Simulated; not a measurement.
Cell and atoms are relaxed with the symmetry kept. Start:

```
CELL_PARAMETERS angstrom
-1.85533 1.85533 4.04298
1.85533 -1.85533 4.04298
1.85533 1.85533 -4.04298
ATOMIC_POSITIONS crystal
Zn 0.75000 0.25000 0.50000
Zn 0.25000 0.75000 0.50000
Zn 0.50000 0.50000 0.00000
Pd 0.00000 0.00000 0.00000
```

These are results of DFT PBE, scalar-relativistic, plane waves, PAW, not measurements.

Cutoff 420 eV; k points 16×16×16 on the computed 4-atom cell (Γ-centred); Gaussian smearing, width 0.10 eV; no spin polarisation.

Q: What does it relax to?

A: The volume rises by 0.54 Å³/atom to 14.45 Å³/atom, and the energy falls by 7.5 meV/atom. Final structure:
```cif
data_structure
_symmetry_space_group_name_H-M 'P 1'
_symmetry_Int_Tables_number 1
_cell_length_a 4.8763
_cell_length_b 4.8763
_cell_length_c 4.8763
_cell_angle_alpha 134.637
_cell_angle_beta 134.637
_cell_angle_gamma 66.095
_cell_volume 57.81
loop_
_atom_site_label
_atom_site_type_symbol
_atom_site_fract_x
_atom_site_fract_y
_atom_site_fract_z
_atom_site_occupancy
Zn1 Zn 0.75000 0.25000 0.50000 1
Zn2 Zn 0.25000 0.75000 0.50000 1
Zn3 Zn 0.50000 0.50000 0.00000 1
Pd1 Pd 0.00000 0.00000 0.00000 1
```

Cost: 1 run of about 1.6 core-minutes, on Intel Xeon 6975P-C (Granite Rapids) (shared hosts).